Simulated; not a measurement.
Ti2Ag:

```
Ag Ti
1.0
    -1.47266    1.47266    5.91196
     1.47266   -1.47266    5.91196
     1.47266    1.47266   -5.91196
Ag Ti
1 2
Direct
  0.00000 0.00000 0.00000
  0.67151 0.67151 0.00000
  0.32849 0.32849 0.00000
```

The cell comes from a database or a generator and needn't be the stable form of this composition.

Base run:

| Quantity | Value |
| --- | --- |
| Program | unnamed code |
| Functional | r2SCAN |
| Potentials or basis | all-electron LAPW, scalar-relativistic |
| Cutoff | 218 eV (chosen from the basis error) |
| Basis error allowed | 0.002 eV/atom |
| k mesh | 13 × 13 × 13 |
| Occupations | fermi-dirac, width 0.05 eV |
| Spin | no spin polarisation |

Its results: pressure -0.1 GPa.

**Question.** The run is repeated on the same cell with these changes: functional from r2SCAN to PBEsol. What comes out?

**Answer.** Pressure -3.4 GPa.

Wall-clock times with 3 atoms in the input: PBEsol band structure, 30 s; r2SCAN band structure, 31 s. They ran on 2 threads of Arm Neoverse V2. Each time covers all that its run computed. The hosts were shared, and the program was a development build.
